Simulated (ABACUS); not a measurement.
Runs of ABACUS 3.10.1 on GeAs. The structure is tetragonal, space group I4mm (No. 107). Conventional cell: a = 3.733 Å, b = 3.733 Å, c = 6.058 Å, α = 90.00°, β = 90.00°, γ = 90.00°. As (site symmetry 4mm) is surrounded by 5 Ge at 2.53 to 2.69 Å. Ge (site symmetry 4mm) has 5 As at 2.53 to 2.69 Å as nearest neighbours. Measurements of this composition are mostly on another form, of space group No. 12.

| task | potentials or basis | cell | gap on the mesh (eV) | pressure (GPa) | V0 of scaled cells (Å³/atom) | B0 (GPa) | largest force (eV/Å) |
| --- | --- | --- | --- | --- | --- | --- | --- |
| equation of state | PseudoDojo NC SR 0.4.1 PBE standard, DZP LCAO (the cutoffs set its grid) | as given | - | - | 21.33 | 69 | - |
| single point | PseudoDojo NC SR 0.4.1 PBE standard, TZDP LCAO (the cutoffs set its grid) | as given | none | (b) | - | - | 0.02 |
| equation of state | PseudoDojo NC SR 0.4.1 PBE standard, TZDP LCAO (the cutoffs set its grid) | as given | - | - | (a) | 69 | - |
| single point | PseudoDojo NC SR 0.4.1 PBE standard, DZP LCAO (the cutoffs set its grid) | as given | none | 0.8 | - | - | 0.08 |
| single point | PseudoDojo NC SR 0.4.1 PBE standard, DZP LCAO (the cutoffs set its grid) | atoms moved at random, drawn with an rms of 0.05 Å | none | 0.7 | - | - | 0.19 |

Alike in all rows: level PBE; no spin polarisation; k mesh 10 × 10 × 10; cutoff (eV) 1361; smearing fermi-dirac 0.05 eV.

Fill in the values left out.

(a) 21.18; (b) 0.2.

Caveats: the atomic orbitals were generated for these runs and aren't a published set; the basis of atomic orbitals isn't converged, which shifts pressures, moduli and gaps; the cell was scaled at fixed shape and fractional positions, which overstates the stiffness of a crystal with free parameters, most of all of layers and chains (some runs).

A k mesh can miss the band edges, and the runs leave out spin-orbit coupling on As, Ge.

A gap of «none» marks a metal or a gap under the smearing width.

Wall-clock times with 2 atoms in the input: PBE single point (3 runs), 10 to 15 s each; PBE equation of state (2 runs), 61 s to 1.9 min each. They ran on 4 MPI ranks of Intel Xeon Platinum 8375C (Ice Lake). Launch command: `OMP_NUM_THREADS=1 mpirun -np 4 abacus > log`. The times give a sense of scale, and aren't a controlled comparison. The hosts were shared with other jobs, which can slow a run.
